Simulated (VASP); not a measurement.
Set up this calculation in VASP 6.6.1, as the native input.

```yaml
Task: band structure
Functional: PBE
Potentials_or_basis: VASP PAW PBE potentials, release 64 (Tl_d, Cl)
Cutoff: 520 eV
k_mesh: 6 × 6 × 6
Occupations: gaussian, width 0.02 eV
Spin: spin-orbit coupling, no magnetisation
Ladder: free
Further_INCAR_settings: ALGO = Fast; EDIFF = 1e-06
```

The structure of TlCl lies in POSCAR:

```
TlCl
1.0
    3.8340000000      0.0000000000      0.0000000000
    0.0000000000      3.8340000000      0.0000000000
    0.0000000000      0.0000000000      3.8340000000
Tl Cl
1 1
Direct
    0.0000000000      0.0000000000      0.0000000000
    0.5000000000      0.5000000000      0.5000000000
```

The input as run:

INCAR

```
SYSTEM = TlCl
PREC     = Accurate       ! precision mode
ENCUT    = 520            ! plane-wave cutoff, eV
EDIFF    = 1E-6           ! SCF threshold, eV
ISMEAR   = 0              ! smearing method
SIGMA    = 0.02           ! smearing width, eV
LREAL    = .False.        ! projectors in reciprocal space
LASPH    = .True.         ! aspherical terms in the spheres
NELM     = 60             ! most SCF steps
ALGO     = Fast           ! electronic algorithm
ISIF     = 2              ! what is computed and relaxed
LWAVE    = .False.        ! write WAVECAR
LCHARG   = .False.        ! write CHGCAR
MAGMOM   = 0 0 0 0 0 0    ! initial moments
LORBIT   = 11             ! projections on sites
LSORBIT  = .True.         ! spin-orbit coupling
GGA_COMPAT= .False.      
GGA      = PE             ! functional
KPAR     = 2
```

KPOINTS

```
regular mesh
0
Gamma
  6 6 6
  0 0 0
```

KPOINTS_OPT

```
path GXMGRX,MR
20
line-mode
reciprocal
 0.0000000000  0.0000000000  0.0000000000  G
 0.0000000000  0.5000000000  0.0000000000  X

 0.0000000000  0.5000000000  0.0000000000  X
 0.5000000000  0.5000000000  0.0000000000  M

 0.5000000000  0.5000000000  0.0000000000  M
 0.0000000000  0.0000000000  0.0000000000  G

 0.0000000000  0.0000000000  0.0000000000  G
 0.5000000000  0.5000000000  0.5000000000  R

 0.5000000000  0.5000000000  0.5000000000  R
 0.0000000000  0.5000000000  0.0000000000  X

 0.5000000000  0.5000000000  0.0000000000  M
 0.5000000000  0.5000000000  0.5000000000  R
```

Potentials or basis: VASP PAW PBE potentials, release 64 (Tl_d, Cl).

Launch:

```sh
$ cat potpaw_PBE.64/Tl_d/POTCAR potpaw_PBE.64/Cl/POTCAR > POTCAR
$ mpirun -np 2 vasp_ncl > vasp.out
```

Results of the run:

```
Pressure                                              : 1.1 GPa
Valence electrons inside the program's atomic spheres : Tl 11.11; Cl 5.10
```

It took 98 s on 2 MPI ranks on Intel(R) Xeon(R) Platinum 8375C CPU @ 2.90GHz (Ice Lake) (shared host), peak memory 0.32 GiB a rank.
